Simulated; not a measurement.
How the vibrations of AlRu change with volume

Computed with DFT LDA, scalar-relativistic, plane waves, PAW. Settings: 420 eV plane-wave cutoff, Γ-centred 14×14×14 mesh, Fermi-Dirac smearing of 0.15 eV. No spin polarisation. Phonons by linear response, acoustic sum rule imposed.

Relaxed structure:
```xyz
2
Lattice="2.9557 0.0000 0.0000 0.0000 2.9557 0.0000 0.0000 0.0000 2.9557" Properties=species:S:1:pos:R:3 pbc="T T T"
Al    0.0000    0.0000    0.0000
Ru    1.4778    1.4778    1.4778
```

In a metal, frequencies depend on the k mesh and the smearing, soft modes most.

Cells at 0.98 and 1.02 times the equilibrium volume were relaxed in shape and atoms as far as symmetry leaves them free; γ = −d ln ν / d ln V, modes matched by rank.

Question: Give the optical frequencies at Γ (cm⁻¹) at the three volumes and the mode Grüneisen parameters.

Answer:
```
0.98 V    V  1.02 V     γ  degeneracy
   337  324     311  1.99           3
```

Question: What pressures hold the two strained cells, and what bulk modulus follows?

Answer: 4.85 GPa at 0.98 V and -4.36 GPa at 1.02 V, so B = −dP/d ln V ≈ 230 GPa.

Cost: 6 runs of about 3.3 core-minutes in all, on Intel Xeon Processor @ 2.50GHz (Skylake/Cascade Lake) (shared hosts).